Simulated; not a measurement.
A 3-atom cell of MgCl2 (P-4m2) from a materials database, relaxed with r2SCAN+rVV10: the symmetry is P-4m2 (No. 115, tetragonal); a = 3.855 Å, c = 5.244 Å in the conventional setting, 25.98 Å³ an atom. Mg has 4 Cl at 2.35 Å; Cl has 2 Mg at 2.35 Å. One-shot G0W0@r2SCAN on a 4×4×4 mesh (contour deformation, no spin-orbit coupling), from an r2SCAN gap of 5.741 eV over the mesh points (the G0W0 gap is direct on the mesh); the number N of bands summed and the screening cutoff rise together. Spin-unpolarised throughout; all numbers are computed.

```csv
N,cutoff (eV),1000/N,G0W0 gap (eV)
138,80,7.246,7.993
305,140,3.279,8.156
```

Question: Lay a straight line in 1000/N through these rows.

Answer: The slope is -0.0411 eV per unit of 1000/N and the intercept 8.291 eV.

Question: Predict the gap at N = 550 (210 eV).

Answer: 8.291 + (-0.0411) × 1.818 = 8.216 eV; the run gives 8.247 eV, +0.031 eV from the line.

Question: With that run's result added, what limit do the last two rows suggest?

Answer: Their slope is (8.247 − 8.156)/(1.818 − 3.279) = -0.0623, which meets 1/N = 0 at 8.36 eV, against 8.291 eV from the first line. The slope steepens, so 1/N isn't yet asymptotic and the true limit probably lies higher still; the k mesh isn't extrapolated.

Timing: 3 timed runs behind this (inputs of 3 atoms) took 23 s to 8.1 min of wall time each, on 2 threads of Intel Xeon 6975P-C (Granite Rapids). Launch command: `dft run input.yaml --threads 2 --pin off --max-ram 3686MiB --backend cpu --events-out ev --progress --plain --runs-dir out`. The hosts were shared with other jobs. The program was a development build.
